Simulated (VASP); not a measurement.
# CoSbS (Pmn2_1) in VASP: further runs, part 2 of 2

VASP 6.6.1. Earlier steps stand in the parts before.

**3. Single point, PBE (cell and atoms relaxed tightly for response)**

Input file INCAR:

```
ALGO = Fast
EDIFF = 1E-7
ENCUT = 520
GGA = PE
ISIF = 2
ISMEAR = -1
LASPH = True
LCHARG = True
LELF = True
LREAL = False
LVHAR = True
LWAVE = False
NBANDS = 29
NELM = 100
PREC = Accurate
SIGMA = 0.15
```

Input file KPOINTS:

```
k-points
0
Gamma
  10 8 6
```

Input file POSCAR:

```
CoSbS
1.0
    3.6274365010      0.0000000000      0.0000000000
    0.0000000000      4.8861786148      0.0000000000
    0.0000000000      0.0000000000      5.8440357855
Co Sb S
2 2 2
Direct
    0.0000000000      0.2852766692     -0.0011701366
    0.5000000000      0.7147233308      0.4988298634
    0.0000000000      0.0359960066      0.3716234228
    0.5000000000      0.9640039934      0.8716234228
    0.0000000000      0.4589541468      0.6372467138
    0.5000000000      0.5410458532      0.1372467138
```

Potentials or basis: VASP PAW PBE potentials, release 64 (Co, Sb, S).

On the command line:

```
cat potpaw_PBE.64/Co/POTCAR potpaw_PBE.64/Sb/POTCAR potpaw_PBE.64/S/POTCAR > POTCAR
mpirun -np 1 vasp_std > vasp.out
```

OUTCAR:

```text
EDIFF = 1E-7
   ENCUT = 520
   GGA = PE
   ISIF = 2
   ISMEAR = -1
   LASPH = True
   LREAL = False
   NELM = 100
   PREC = Accurate

 ion  position               nearest neighbor table
   1  0.000  0.285  0.999-   5 2.28   6 2.35   6 2.35   3 2.50   4 2.51   4 2.51
   2  0.500  0.715  0.499-   6 2.28   5 2.35   5 2.35   4 2.50   3 2.51   3 2.51
   3  0.000  0.036  0.372-   1 2.50   2 2.51   2 2.51   5 2.58   5 3.22   4 3.46   4 3.46   4 3.46
                             4 3.46
   4  0.500  0.964  0.872-   2 2.50   1 2.51   1 2.51   6 2.58   6 3.22   3 3.46   3 3.46   3 3.46
                             3 3.46
   5  0.000  0.459  0.637-   1 2.28   2 2.35   2 2.35   3 2.58   3 3.22
   6  0.500  0.541  0.137-   2 2.28   1 2.35   1 2.35   4 2.58   4 3.22

  LATTYP: Found a simple orthorhombic cell.
 ALAT       =     3.6274365010
 B/A-ratio  =     1.3470059678
 C/A-ratio  =     1.6110649446

  Lattice vectors:

 A1 = (   3.6274365010,   0.0000000000,   0.0000000000)
 A2 = (   0.0000000000,   4.8861786148,   0.0000000000)
 A3 = (   0.0000000000,   0.0000000000,   5.8440357855)

Analysis of symmetry for initial positions (statically):
=====================================================================
 Subroutine PRICEL returns:
 Original cell was already a primitive cell.

 Routine SETGRP: Setting up the symmetry group for a
 simple orthorhombic supercell.

 Subroutine GETGRP returns: Found  4 space group operations
 (whereof  2 operations were pure point group operations)
 out of a pool of  8 trial point group operations.

The static configuration has the point symmetry C_1h.
 The point group associated with its full space group is C_2v.

Analysis of symmetry for dynamics (positions and initial velocities):
=====================================================================
 Subroutine PRICEL returns:
 Original cell was already a primitive cell.

 Routine SETGRP: Setting up the symmetry group for a
 simple orthorhombic supercell.

 Subroutine GETGRP returns: Found  4 space group operations
 (whereof  2 operations were pure point group operations)
 out of a pool of  8 trial point group operations.

The dynamic configuration has the point symmetry C_1h.
 The point group associated with its full space group is C_2v.

 Subroutine INISYM returns: Found  4 space group operations
 (whereof  2 operations are pure point group operations),
 and found     1 'primitive' translations

----------------------------------------------------------------------------------------

                                     Primitive cell

  volume of cell :     103.5815

  direct lattice vectors                    reciprocal lattice vectors
     3.627436501  0.000000000  0.000000000     0.275676776  0.000000000  0.000000000
     0.000000000  4.886178615  0.000000000     0.000000000  0.204658912  0.000000000
     0.000000000  0.000000000  5.844035786     0.000000000  0.000000000  0.171114626

  length of vectors
     3.627436501  4.886178615  5.844035786     0.275676776  0.204658912  0.171114626

  position of ions in fractional coordinates (direct lattice)
     0.000000000  0.285276669  0.998829863
     0.500000000  0.714723331  0.498829863
     0.000000000  0.035996007  0.371623423
     0.500000000  0.964003993  0.871623423
     0.000000000  0.458954147  0.637246714
     0.500000000  0.541045853  0.137246714

[... 41 lines left out ...]
  0.400000  0.000000  0.000000      2.000000
  0.500000  0.000000  0.000000      1.000000
[... 16 lines left out ...]
  0.400000  0.375000  0.000000      4.000000
  0.500000  0.375000  0.000000      2.000000
 [... further k-points ...]
   k-points           NKPTS =    120   k-points in BZ     NKDIM =    120   number of bands    NBANDS=     29
   number of dos      NEDOS =    301   number of ions     NIONS =      6
   total plane-waves  NPLWV =  48384
   dimension x,y,z NGX =    28 NGY =   36 NGZ =   48
   dimension x,y,z NGXF=    56 NGYF=   72 NGZF=   96
   ions per type =               2   2   2
   NGX,Y,Z   is equivalent  to a cutoff of  12.83, 12.25, 13.65 a.u.
   NGXF,Y,Z  is equivalent  to a cutoff of  25.66, 24.50, 27.31 a.u.
 SYSTEM =  unknown system
   PREC   = accura    normal or accurate (medium, high low for compatibility)
   ISTART =      0    job   : 0-new  1-cont  2-samecut
   ICHARG =      2    charge: 1-file 2-atom 10-const
   ISPIN  =      1    spin polarized calculation?
   LNONCOLLINEAR =      F non collinear calculations
   LSORBIT =      F    spin-orbit coupling
   LASPH  =      T    aspherical Exc in radial PAW
   ENCUT  =  520.0 eV  38.22 Ry    6.18 a.u.   6.74  9.09 10.87*2*pi/ulx,y,z
   NELM   =    100;   NELMIN=  2; NELMDL= -5     # of ELM steps
   EDIFF  = 0.1E-06   stopping-criterion for ELM
   LREAL  =      F    real-space projection
   EDIFFG = 0.1E-05   stopping-criterion for IOM
   NSW    =      0    number of steps for IOM
   IBRION =     -1    ionic relax: 0-MD 1-quasi-New 2-CG
   NFREE  =      0    steps in history (QN), initial steepest desc. (CG)
   ISIF   =      2    stress and relaxation
   ISYM   =      2    0-nonsym 1-usesym 2-fastsym
   POTIM  = 0.5000    time-step for ionic-motion
   TEBEG  =    0.0;   TEEND  =   0.0 temperature during run
   PSTRESS=    0.0 pullay stress
   NELECT =      40.0000    total number of electrons
   NUPDOWN=      -1.0000    fix difference up-down
   EMIN   =  10.00;   EMAX   =-10.00  energy-range for DOS
   EFERMI =   0.00;   METHOD = LEGACY
   ISMEAR =    -1;   SIGMA  =   0.15  broadening in eV -4-tet -1-fermi 0-gaus
   EFERMI_NEDOS =   21; number of points for ismear=-14 and -15
   IALGO  =     68    algorithm
   IMIX   =      4    mixing-type and parameters
     AMIX     =   0.40;   BMIX     =  1.00
     AMIX_MAG =   1.60;   BMIX_MAG =  1.00
  volume/ion in A,a.u.               =      17.26       116.50
  Fermi-wavevector in a.u.,A,eV,Ry     =   1.192159  2.252854 19.337184  1.421243
  Thomas-Fermi vector in A             =   2.328204
   LORBIT       =      0    0 simple, 1 ext, 2 COOP (PROOUT), +10 PAW based schemes
   GGA     = PE    functional components
   LHFCALC =     F    Hartree Fock is set to
   AEXX    =    0.0000 exact exchange contribution
   IVDW    =     0    specifies the selected vdW correction
   LEPSILON=     F    determine dielectric tensor
   LRPA    =     F    only Hartree local field effects (RPA)
 non-spin polarized calculation
 RMM-DIIS sequential band-by-band and
  energy-cutoff  :      520.00
  volume of cell :      103.58
 maximum number of plane-waves:      2813
 NGX is ok and might be reduce to    28
   NGX = 13   NGY = 19   NGZ = 21

 number of electron      39.9999999 magnetization

 Free energy of the ion-electron system (eV)
  ---------------------------------------------------
  ext. energy  EPLUGINS =         0.00000000
  ---------------------------------------------------
  free energy    TOTEN  =       -32.80173373 eV

  energy without entropy =      -32.66220607  energy(sigma->0) =      -32.73196990

 E-fermi :   9.0150     XC(G=0): -11.1496

 val. band max:        9.0073034387   @ k =   0.1000   0.2500   0.0000
 cond. band min:       9.0197715614   @ k =   0.0000   0.5000   0.1667
 fundamental gap:      0.0124681227
 Fermi energy:         9.0149634033

 k-point     1 :       0.0000    0.0000    0.0000
  band No.  band energies     occupation
      1      -6.0491      2.00000
      2      -4.3879      2.00000
      3      -0.8635      2.00000
      4      -0.4497      2.00000
      5       2.2666      2.00000
      6       3.7410      2.00000
[... 757 lines left out ...]
     28      15.7645      0.00000
     29      16.5106      0.00000

 [... further k-points ...]

------------------------ aborting loop because EDIFF is reached ----------------------------------------

  FORCE on cell =-STRESS in cart. coord.  units (eV):
  Direction    XX          YY          ZZ          XY          YZ          ZX
  --------------------------------------------------------------------------------------
  -------------------------------------------------------------------------------------
  Total       -0.1662728     -0.1978087     -0.1254742      0.0000000      0.0000000      0.0000000
  in kB       -2.5718746     -3.0596650     -1.9408100      0.0000000      0.0000000      0.0000000
  external PRESSURE =      -2.5241165 kB  Pullay stress =       0.0000000 kB

 VOLUME and BASIS-vectors are now :
 -----------------------------------------------------------------------------
  energy-cutoff  :      520.00
  volume of cell :      103.58
      direct lattice vectors                 reciprocal lattice vectors
     3.627436501  0.000000000  0.000000000     0.275676776  0.000000000  0.000000000
     0.000000000  4.886178615  0.000000000     0.000000000  0.204658912  0.000000000
     0.000000000  0.000000000  5.844035786     0.000000000  0.000000000  0.171114626

 POSITION                                       TOTAL-FORCE (eV/Angst)
 -----------------------------------------------------------------------------------
      0.00000      1.39391      5.83720         0.000000     -0.013541      0.001676
      1.81372      3.49227      2.91518         0.000000      0.013541      0.001676
      0.00000      0.17588      2.17178         0.000000     -0.001224     -0.006300
      1.81372      4.71030      5.09380         0.000000      0.001224     -0.006300
      0.00000      2.24253      3.72409         0.000000     -0.005966      0.004623
      1.81372      2.64365      0.80207         0.000000      0.005966      0.004623
 -----------------------------------------------------------------------------------
    total drift:                                0.000000      0.000000     -0.000455

  FREE ENERGIE OF THE ION-ELECTRON SYSTEM (eV)
  ---------------------------------------------------
  free  energy   TOTEN  =       -32.8017337270 eV

  energy  without entropy=      -32.6622060669  energy(sigma->0) =      -32.73196990
```

OSZICAR:

```text
N       E                     dE             d eps       ncg     rms          rms(c)
DAV:   1     0.280704107285E+03    0.28070E+03   -0.16385E+04  6960   0.134E+03
DAV:   2    -0.525913465306E+01   -0.28596E+03   -0.27424E+03  7240   0.306E+02
DAV:   3    -0.338713661777E+02   -0.28612E+02   -0.27414E+02  8415   0.105E+02
DAV:   4    -0.350755304881E+02   -0.12042E+01   -0.11966E+01  8159   0.225E+01
[... 10 lines left out ...]
RMM:  15    -0.328017316838E+02   -0.54033E-05   -0.82952E-05  9571   0.549E-02    0.195E-02
RMM:  16    -0.328017340125E+02   -0.23287E-05   -0.29503E-05 10157   0.242E-02    0.137E-02
RMM:  17    -0.328017333239E+02    0.68860E-06   -0.37094E-06  7751   0.154E-02    0.843E-03
RMM:  18    -0.328017337051E+02   -0.38117E-06   -0.21752E-06  8124   0.769E-03    0.198E-03
RMM:  19    -0.328017337270E+02   -0.21932E-07   -0.20236E-07  5108   0.310E-03
   1 F= -.32801734E+02 E0= -.32731970E+02  d E =-.139528E+00
```

Run time: 4.2 min. Hardware: 1 thread of Intel Xeon Platinum 8488C (Sapphire Rapids), shared host; peak memory 0.46 GiB.

Results:

| Property | Result |
| --- | --- |
| Free energy | -32.8017 eV |
| Pressure | -0.3 GPa |
| Largest force | 0.014 eV/Å |
| Band gap on the k mesh | none (metal or under the smearing width) |

Forces in eV/Å, atoms in the order of the input:
```
Co   0.000 -0.014  0.002
Co   0.000  0.014  0.002
Sb   0.000 -0.001 -0.006
Sb   0.000  0.001 -0.006
S    0.000 -0.006  0.005
S    0.000  0.006  0.005
```

Stress tensor (GPa, compression positive):
```
-0.26  0.00  0.00
 0.00 -0.31  0.00
 0.00  0.00 -0.19
```

Levels at points of the mesh, in eV from the Fermi level:
| k point | band 16 | band 17 | band 18 | band 19 | band 20 | band 21 | band 22 | band 23 | band 24 | band 25 |
| --- | --- | --- | --- | --- | --- | --- | --- | --- | --- | --- |
| (0.00, 0.00, 0.00) | -1.45 | -1.34 | -1.26 | -0.97 | -0.04 | 0.29 | 2.00 | 3.27 | 3.45 | 3.52 |
| (0.50, 0.00, 0.00) | -1.64 | -1.26 | -1.26 | -0.90 | -0.90 | 0.82 | 0.82 | 1.12 | 1.12 | 1.91 |
| (0.00, 0.50, 0.00) | -1.48 | -1.18 | -0.65 | -0.44 | 0.19 | 0.85 | 1.16 | 1.66 | 2.64 | 3.68 |
| (0.50, 0.50, 0.00) | -1.53 | -1.28 | -1.28 | -1.15 | -1.15 | 0.35 | 0.35 | 2.23 | 2.23 | 3.34 |
| (0.00, 0.00, 0.50) | -1.45 | -1.08 | -1.08 | -0.72 | -0.72 | 1.20 | 1.20 | 2.42 | 2.42 | 3.29 |
| (0.50, 0.00, 0.50) | -1.76 | -1.62 | -1.62 | -1.12 | -1.12 | -0.13 | -0.13 | 1.61 | 1.61 | 3.26 |
| (0.00, 0.50, 0.50) | -1.53 | -0.66 | -0.66 | -0.53 | -0.53 | 0.68 | 0.68 | 2.15 | 2.15 | 2.77 |
| (0.50, 0.50, 0.50) | -1.66 | -1.14 | -1.14 | -1.05 | -1.05 | 1.23 | 1.23 | 2.23 | 2.23 | 2.35 |

Caveat: the run has no spin polarisation.
